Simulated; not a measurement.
MgPd across functionals

```yaml
crystal:
  lattice:
    - [3.16000, 0.00000, 0.00000]
    - [0.00000, 3.16000, 0.00000]
    - [0.00000, 0.00000, 3.16000]
  atoms:
    - { symbol: Mg, position: [0.00000, 0.00000, 0.00000] }
    - { symbol: Pd, position: [0.50000, 0.50000, 0.50000] }
```

Atom numbers follow the list: Mg1, Pd2.

The conventional cell has a = 3.160 Å, b = 3.160 Å, c = 3.160 Å, α = 90.00°, β = 90.00°, γ = 90.00°. Mg (atom 1) is surrounded by 8 Pd at 2.74 Å. Around Pd (atom 2) lie 8 Mg at 2.74 Å.

The cell is COD entry 1538006, as deposited and not checked against the literature; nothing was relaxed.

Spin polarisation is left out, and whether a magnetic state lies lower isn't shown here.

One fixed cell is solved with several functionals by frozen-core PAW, scalar-relativistically. A positive pressure means that the functional wants a larger cell.

The PAW files were made with PBE; their cores are remade for each functional.

Sampling and basis: a Γ-centred 12×12×12 k mesh, Fermi–Dirac smearing of 0.03 eV, cutoff 420 eV, no spin polarisation.

Cutoffs: PBE 420 eV, LDA 420 eV, PBEsol 420 eV, r²SCAN 500 eV.

Question: One of the runs gave P (GPa) = -0.62, lowest level at Γ above −25 eV, from the valence-band top or, without a gap, the Fermi level (eV) = -7.96. Which setting was it?
A. PBE
B. r²SCAN
C. PBEsol
D. LDA

Answer: B. The full set:
```csv
setting,P (GPa),"lowest level at Γ above −25 eV, from the valence-band top or, without a gap, the Fermi level (eV)"
PBE,2.42,-7.61
LDA,-5.73,-7.62
PBEsol,-1.77,-7.62
r²SCAN,-0.62,-7.96
```

Cost: 4 timed runs behind this (inputs of 2 atoms) took 4.9 to 9.9 s of wall time each, on one thread of Arm Neoverse V1 (where recorded). Launch command of the longest: `dft run input.yaml --threads 1 --pin off --max-ram 2048MiB --backend cpu --events-out ev --progress --plain --runs-dir out`. Some hosts were shared, and the program was a development build.
